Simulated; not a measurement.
**LaAlGe (I4_1md): equation of state**

One table from this session's results is given with a row withheld; the runs are named, their logs left out.

Method: DFT PBE, scalar-relativistic, plane waves, PAW.

2 further runs of the same task are left out: 2 that didn't finish. Runs told in other sessions of the task aren't counted.

## The system as given

Symmetry: I4_1md, No. 109, tetragonal system. Conventional cell: a = 4.374 Å, b = 4.374 Å, c = 14.852 Å, α = 90.00°, β = 90.00°, γ = 90.00°. La (site symmetry 2mm) is surrounded by 6 Al at 3.30 to 3.33 Å and 6 Ge at 3.30 to 3.33 Å. Al (site symmetry 2mm) is surrounded by 3 Ge at 2.48 to 2.51 Å. Ge (site symmetry 2mm) is surrounded by 3 Al at 2.48 to 2.51 Å.

Structure file:

```cif
data_structure
_symmetry_space_group_name_H-M 'I4_1md'
_symmetry_Int_Tables_number 109
_cell_length_a 4.3741
_cell_length_b 4.3741
_cell_length_c 14.8522
_cell_angle_alpha 90.000
_cell_angle_beta 90.000
_cell_angle_gamma 90.000
_cell_volume 284.16
loop_
_atom_site_label
_atom_site_type_symbol
_atom_site_symmetry_multiplicity
_atom_site_Wyckoff_symbol
_atom_site_fract_x
_atom_site_fract_y
_atom_site_fract_z
_atom_site_occupancy
La1 La 4 a 0.50000 0.50000 0.99940 1
Al1 Al 4 a 0.00000 0.00000 0.08289 1
Ge1 Ge 4 a 0.00000 0.00000 0.91602 1
```

An earlier run at PBE left this cell at 23.680 Å³/atom and 0.00 GPa (10×10×10 mesh).

Volume factors to run: 0.980, 1.020, 0.960, 1.040, 1.070, 1.100, 0.945.

Set-up of the first run:

input.yaml reads:

```yaml
crystal:
  lattice:
    - [-2.1723620282, 2.1723620282, 7.3762420238]
    - [2.1723620282, -2.1723620282, 7.3762420238]
    - [2.1723620282, 2.1723620282, -7.3762420238]
  atoms:
    - { symbol: La, position: [0.7493965507, 0.7493965507, 0.0] }
    - { symbol: La, position: [0.4993965507, -0.0006034493, 0.5] }
    - { symbol: Al, position: [0.332886027, 0.332886027, 0.0] }
    - { symbol: Al, position: [0.082886027, 0.582886027, 0.5] }
    - { symbol: Ge, position: [0.1660174223, 0.1660174223, 0.0] }
    - { symbol: Ge, position: [0.9160174223, 0.4160174223, 0.5] }
basis:
  ecutwfc: 420
  ecutrho_ratio: 4
kpoints:
  mp_grid: { grid: [10, 10, 10] }
hamiltonian:
  xc: pbe
scf:
  occupations: { method: gaussian, width: 0.05 }
output:
  forces: true
  stress: true
  eigenvalues: true
relax:
  f_tol: 0.01
  max_steps: 40
  cell: { stress_tol: 0.1, fix: [volume] }
```

On the command line:

```
dft run input.yaml --threads 4 --pin off --max-ram 7168MiB --backend cpu --events-out ev --progress --plain --runs-dir out
```

Among the steps run: At 0.980 of the relaxed volume; At 1.020 of the relaxed volume; Volume × 0.960; Volume × 1.040; Volume × 1.070; Volume × 1.100; Volume × 0.945.

One of the session's tables, all rows but one given; the rest of the session is left out.

It belongs to the step «The fit». 

| volume (Å³/atom) | energy (meV/atom) | pressure (GPa) |
| --- | --- | --- |
| 22.378 | 17.24 | 4.49 |
| 22.733 | 8.83 | 3.12 |
| 23.206 | ? | ? |
| 23.680 | 0.00 | 0.00 |
| 24.154 | 1.98 | -1.31 |
| 24.627 | 7.60 | -2.47 |
| 25.338 | 21.89 | -3.93 |
| 26.048 | 42.11 | -5.12 |

Estimate the missing values for volume (Å³/atom) = 23.206.

Worked estimate for «energy (meV/atom)». A straight line through the neighbours (22.733, 8.83) and (23.680, 0.00) gives 8.83 + (0.00 − 8.83) × (23.206 − 22.733) / (23.680 − 22.733) = 4.42; a parabola fitted to 4 rows on both sides gives 2.17.

**Answer.** energy (meV/atom): 2.11; pressure (GPa): 1.47. In «energy (meV/atom)» the line misses by +2.31 and the parabola by +0.06.

Wall-clock times with 6 atoms in the input, where recorded: PBE fixed-volume relaxation (7 runs), 36 to 50 s each; PBE single point, 89 s. They ran on 4 threads of AMD EPYC 7R43 (Zen 3). The times give a sense of scale, and aren't a controlled comparison. The hosts were shared with other jobs. The program was a development build.
